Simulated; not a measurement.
Here is a calculation.

Contents of input.yaml:

```yaml
crystal:
  lattice:
    - [0.0, 2.7476037344, 5.9011939204]
    - [2.7440008356, 0.0, 5.9011939204]
    - [2.7440008356, 2.7476037344, 0.0]
  atoms:
    - { symbol: As, position: [0.1237645, 0.1237645, 0.8762355] }
    - { symbol: As, position: [0.8762355, 0.8762355, 0.1237645] }
    - { symbol: Fe, position: [0.75, 0.75, 0.75] }
    - { symbol: Fe, position: [0.25, 0.25, 0.25] }
    - { symbol: Ca, position: [0.5, 0.5, 0.5] }
hamiltonian:
  xc: pbesol
  pseudopotentials: { kind: paw }
magnetization:
  spin_polarized: true
  initial_magnetization: 0.0
  spin_locking: { lock_magnetization: hard }
kpoints:
  mp_grid: { grid: [6, 6, 6] }
scf:
  occupations: { method: fermi_dirac, width: 0.05 }
  lower_state_search: "off"
output:
  forces: true
  stress: true
  eigenvalues: true
```

Potentials or basis: built-in PAW.

Run with:

```bash
$ dft run input.yaml --threads 2 --pin off --max-ram 5632MiB --backend cpu --events-out ev --progress --plain --runs-dir out
```

Estimate the pressure.

-12.5 GPa.

Predict the largest force.

2.696 eV/Å.

Stress tensor (GPa, compression positive):
```
-11.16   0.00   0.00
  0.00 -11.30   0.00
  0.00   0.00 -15.08
```

Caveat: the total moment is fixed, so each spin has its own Fermi level; the PAW data sets come from PBE, with cores solved anew for the run's functional, which leaves a small shift of forces and pressure; forces of over 1 eV/Å show positions far from the minimum, so gaps and moduli don't describe the material at rest; the thresholds are loose for stress.

The PBEsol single point behind this (5 atoms in its input) needed 8.3 s on 2 threads of Intel Xeon Platinum 8375C (Ice Lake), with a peak memory of 0.61 GiB. The host was shared, and the program was a development build.
